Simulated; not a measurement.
Ge2Mo under changes of volume

One of the cells (15.041 Å³/atom); the others are scaled copies at fixed shape and fractional positions:

```
Mo Ge
1.0
    -1.66010    1.66010    4.09319
     1.66010   -1.66010    4.09319
     1.66010    1.66010   -4.09319
Mo Ge
1 2
Cartesian
  0.0000 0.0000 0.0000
  0.0000 0.0000 2.7697
  0.0000 0.0000 5.4167
```

The cell comes from a database or a generator and needn't be the stable form of this composition.

| Item | Value |
| --- | --- |
| Program | unnamed code |
| Functional | r2SCAN |
| Potentials or basis | built-in PAW |
| Cutoff | 500 eV (not typed: the program's choice for these potentials) |
| k mesh | 11 × 11 × 11 |
| Occupations | fermi-dirac, width 0.05 eV |
| Spin | no spin polarisation |

```csv
volume (Å³/atom),energy over the lowest point (meV/atom),pressure (GPa),largest force (eV/Å)
14.138,34.05,12.9,0.212
14.439,14.51,8.1,0.135
14.740,3.47,3.8,0.064
15.041,0.00,0.0,0.001
15.341,?,?,?
15.642,12.64,-6.4,0.117
15.943,27.36,-9.1,0.170
```

What does the run at 15.341 Å³/atom give?

Energy over the lowest point 3.30 meV/atom; pressure -3.4 GPa; largest force 0.061 eV/Å.

Worked out: A Birch-Murnaghan fit of order 3 (a polynomial in V^(-2/3)) to the other rows has its minimum at 15.04 Å³/atom with B0 = V·E''(V) = 180 GPa and B' = 4.7 at fixed shape and positions, which overstates the stiffness. It gives 3.30 meV/atom at 15.341 Å³/atom, against the run's 3.30, and -dE/dV = -3.4 GPa, against -3.4.

Energies are extrapolated to zero smearing.

Caveats: the PAW data sets come from PBE, with cores solved anew for the run's functional, which leaves a small shift of forces and pressure.

Timing: 7 timed runs behind this (r2SCAN single point; inputs of 3 atoms) took 10 to 20 s of wall time each (median 13 s), on one thread of Intel Xeon at 2.3 GHz. Launch command: `dft run input.yaml --threads 1 --pin off --max-ram 3584MiB --backend cpu --events-out ev --progress --plain --runs-dir out`. The hosts were shared with other jobs. The program was a development build.
